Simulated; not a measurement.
# TiSi: work and stress of cleavage

These are results of DFT PBEsol, scalar-relativistic, plane waves, PAW, not measurements. The runs took a 420 eV cutoff, a Γ-centred 9×11×3 mesh and Gaussian smearing (0.15 eV). No spin polarisation. Energies are free energies at this smearing, counted from the undisturbed cell; pressure is positive in compression.

The starting cell (relaxed at this level; it needn't be the usual structure):

```
Ti Si
1.0
     0.00000    0.00000   -4.14290
    -3.60079    0.00000    0.00000
     0.00000   15.15713    0.00000
Ti Si
8 8
Direct
  0.94925 0.00000 0.18750
  0.94925 0.00000 0.68750
  0.44925 0.50000 0.18750
  0.44925 0.50000 0.68750
  0.44925 0.50000 0.93750
  0.44925 0.50000 0.43750
  0.94925 0.00000 0.93750
  0.94925 0.00000 0.43750
  0.44925 0.00000 0.31250
  0.44925 0.00000 0.81250
  0.44925 0.00000 0.06250
  0.44925 0.00000 0.56250
  0.94925 0.50000 0.06250
  0.94925 0.50000 0.56250
  0.94925 0.50000 0.31250
  0.94925 0.50000 0.81250
```

The cut lies on the cell's a–b face, a (0 0 -1) plane (indices in the standard cell, whose axes needn't be the Cartesian ones shown) of area 14.92 Å², between layers 1.89 Å apart. Vector c is lengthened by d along the normal with the atoms' Cartesian places fixed: one unrelaxed cut a cell. The traction is positive where the two halves pull on each other.

```csv
d (Å),energy (J/m²),traction (GPa)
-0.30,0.64,-47.9
-0.15,0.14,-20.2
0.00,0.00,0.0
0.25,0.28,20.4
0.50,0.93,29.4
0.75,1.69,31.2
1.00,2.45,29.1
1.50,3.71,20.7
2.00,4.54,12.8
3.00,5.28,3.5
4.50,5.47,0.2
6.00,5.48,0.0
```

What are the work of separation and the cleavage stress, and do they fit the universal binding curve?

The energy levels off near W ≈ 5.48 J/m² (the traction is down to 0.0 GPa), the energy of the two unrelaxed faces, 2.74 J/m² each on average. The largest sampled traction is 31.2 GPa at d = 0.75 Å, and a parabola through it and its two neighbours peaks at σ_max ≈ 31.2 GPa, d ≈ 0.74 Å. The curve E = W[1 − (1 + d/ℓ)exp(−d/ℓ)] peaks in traction at d = ℓ with σ_max = W/(eℓ); with 1 J/m² per Å = 10 GPa this W and σ_max give ℓ = 0.65 Å. A parabola through that curve at the same three d peaks at 0.67 Å, against 0.74 Å here, a fair fit. Real crystals break at far lower stress, because cracks concentrate it, and on the plane of lowest W, which needn't be this one.

The cut is rigid; relaxing the faces lowers these energies and usually the stresses.

In a metal these slopes depend on the k mesh and the smearing.

Cost: 12 runs of about 12 core-minutes in all, on Intel Xeon 6975P-C (Granite Rapids) (shared hosts).